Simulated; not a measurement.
Input and command of a calculation (plane waves; scalar-relativistic PAW potentials unless the input names others):

```yaml
crystal:
  lattice:
    - [1.8648130062, 1.0766502911, 5.1065241142]
    - [-1.8648130062, 1.0766502911, 5.1065241142]
    - [0.0, -2.1533005822, 5.1065241142]
  atoms:
    - { symbol: Ca, position: [0.0, 0.0, 0.0] }
    - { symbol: Si, position: [0.8013043802, 0.8013043802, 0.8013043802] }
    - { symbol: Si, position: [0.1986956198, 0.1986956198, 0.1986956198] }
basis:
  ecutwfc: "300 eV"
kpoints:
  mp_grid: { grid: [12, 12, 12] }
hamiltonian:
  xc: pbe
scf:
  occupations: { method: gaussian, width: 0.1 }
output:
  forces: true
  eigenvalues: true
  stress: true
```

```bash
dft run input.yaml --threads 1 --pin off --max-ram 2560MiB --backend cpu --events-out ev --progress --plain --runs-dir out
```

Abridged log:
```
Warning: basis.ecutwfc = 300 eV is below the records' recommended 420 eV, and the density's cutoff is lower with it unless basis.ecutrho_ratio is high enough to keep the records' density cutoff: compare with a run at a higher cutoff
Pseudopotentials: kind: paw
Pseudopotential: Ca, paw, valence charge 10, recommended cutoff 420 eV (normal)
Pseudopotential: Si, paw, valence charge 4, recommended cutoff 420 eV (normal)
Functional definition: PBE
Crystal: 3 atoms, lattice volume = 61.516 Å³
Basis set: ecut = 300 eV, 717 PW (Γ), FFT grids on a1−a3, a2−a3, a3, exchange–correlation on 48×48×64 points (8 copies of the dense FFT grid, shifted against one another)
Bands: 13, of which v1, the nominal top of the filled ones, is band 9 counted from 1 (8 counted from 0)
Symmetry: 12 space group operations
Space group: R-3m (ITA 166), of the structure as read, at distance tolerance 3.9e-5 Å
k-points: 189 of 1728
Initial density: superposition of atomic densities (neutral atoms: chi_scale 0, normalization atom), corrected by the library's trained network
Initial wavefunctions: pseudopotential atomic-orbital guess
Functional: x = pbe(κ = 0.804, μ = 0.21951497), c = pbe(β = 0.06672455)
SCF iter   1: F=—  HF=-3089.458251 eV  |F-HF|=—  |Δ(HF+E_count)|=         —  Δρ=2.26e-3  dr2=6.95e-3  ethr=1.77e-3  ⟨swp⟩=6.9  Hψ=17357  notcnv=0
SCF iter   2: F=—  HF=-3089.457999 eV  |F-HF|=—  |Δ(HF+E_count)|=   2.52e-4  Δρ=1.35e-3  dr2=2.25e-3  ethr=3.86e-5  ⟨swp⟩=1.5  Hψ=4134  notcnv=0
SCF iter   3: F=—  HF=-3089.457974 eV  |F-HF|=—  |Δ(HF+E_count)|=   2.51e-5  Δρ=3.54e-4  dr2=2.29e-4  ethr=1.25e-5  ⟨swp⟩=2.1  Hψ=2779  notcnv=0
SCF iter   4: F=—  HF=-3089.457972 eV  |F-HF|=—  |Δ(HF+E_count)|=   1.60e-6  Δρ=1.29e-4  dr2=1.23e-5  ethr=1.27e-6  ⟨swp⟩=2.0  Hψ=3041  notcnv=0
SCF iter   5: F=—  HF=-3089.458017 eV  |F-HF|=—  |Δ(HF+E_count)|=   4.47e-5  Δρ=1.64e-5  dr2=2.65e-7  ethr=6.85e-8  ⟨swp⟩=2.0  Hψ=3236  notcnv=0
SCF iter   6: F=-3089.458017 eV  HF=-3089.458017 eV  |F-HF|=3.16e-9  |Δ(HF+E_count)|=   9.38e-8  Δρ=4.46e-6  dr2=2.15e-8  ethr=5.56e-10  ⟨swp⟩=5.3  Hψ=12325  notcnv=0
SCF 1 converged in 6 iterations: F = -3089.458017 eV  dr2 = 2.15e-8
SCF converged after 6 iterations
Free energy (F): -3089.458017 eV
Harris-Foulkes:  -3089.458017 eV  (|F-HF|=3.16e-9)
Internal energy: -3089.454230 eV  (E = F + TS)
E sigma→0 (E₀):  -3089.456124 eV
Entropy (-TS):   -0.003787 eV (-1.262 meV/atom)
Fermi energy:    8.196316 eV
--- Forces (eV/Å), atoms counted from 1 ---
  atom   1  Ca     0.00000000     0.00000000     0.00000000
  atom   2  Si     0.00000000     0.00000000     0.00006344
  atom   3  Si     0.00000000     0.00000000    -0.00006344
--- Stress (GPa, compression-positive) ---
        6.982204       0.000000       0.000000
        0.000000       6.982204       0.000000
        0.000000       0.000000       7.005381
  P = ⅓ Tr σ = 6.9899 GPa (69.899 kbar)
```

Apart from outputs, empty bands and the relaxation, which only the reference makes, the input differs from a reference run on usual settings in basis.ecutwfc: 420 → "300 eV". The reference, at the same geometry, ended its own course with pressure 7.00 GPa, largest force 0.001 eV/Å, no gap on the mesh. This run converged in 6 SCF iterations with an energy at zero smearing 17.94 meV/atom above the reference's, pressure 6.99 GPa, largest force 0.000 eV/Å, no gap on the mesh. Its cutoff is looser than usual, and the result moved.

The run took 5.4 s on 1 thread of Arm Neoverse V1 (shared host), peak memory 0.35 GiB.